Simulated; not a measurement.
# MnRh (Pm-3m): the held moment from field and pressure

```
Mn Rh
1.0
     3.04400    0.00000    0.00000
     0.00000    3.04400    0.00000
     0.00000    0.00000    3.04400
Mn Rh
1 1
Direct
  0.00000 0.00000 0.00000
  0.50000 0.50000 0.50000
```

The geometry is a structure as deposited in COD, held fixed and not relaxed.

Settings: PBE, 13×13×13 k mesh, Fermi–Dirac smearing of 0.05 eV. PAW means the program on its default frozen-core files. Site moments are integrated in spheres about the atoms. Start moments (μB): Mn1 4.

The free run ends with 4.10 μB per cell. Further runs hold the cell's moment M by two Fermi levels; B is half their difference over μB, positive where the field raises M. Some of them:

```json
{"M (μB/cell)": "4.51", "B (T)": "5997", "ΔF over the free run (meV/cell)": "89.3", "pressure (GPa)": "1.5"}
{"M (μB/cell)": "5.12", "B (T)": "11330", "ΔF over the free run (meV/cell)": "391.0", "pressure (GPa)": "7.7"}
{"M (μB/cell)": "6.14", "B (T)": "27151", "ΔF over the free run (meV/cell)": "1525.4", "pressure (GPa)": "21.4"}
```

Another run of the series gave B (T) = -5917, ΔF over the free run (meV/cell) = 92.0, pressure (GPa) = -4.3. Which moment was held?
A. 1.35
B. 3.69
C. 2.74

B. M (μB/cell) = 3.69.

Another run of the series gave B (T) = -5586, ΔF over the free run (meV/cell) = 975.1, pressure (GPa) = -13.1. Which moment was held?
A. 2.74
B. 1.35
C. 3.69

B. M (μB/cell) = 1.35.

The whole series:

```csv
M (μB/cell),B (T),ΔF over the free run (meV/cell),pressure (GPa)
1.35,-5586,975.1,-13.1
2.74,-6614,449.6,-7.1
3.69,-5917,92.0,-4.3
4.51,5997,89.3,1.5
5.12,11330,391.0,7.7
6.14,27151,1525.4,21.4
```

The runs typed with the search for lower states off end where their start leads. None of this fixes the real material's magnetic order: only patterns that fit the cell were computed, at zero temperature, with a functional that can overstate moments.

Cost: 7 timed runs behind this (inputs of 2 atoms) took 12 to 21 s of wall time each (median 15 s), on one thread of Arm Neoverse N1. Launch command: `dft run input.yaml --threads 1 --pin off --max-ram 3072MiB --backend cpu --events-out ev --progress --plain --runs-dir out`. The hosts were shared, so the times are rough. The program was a development build.
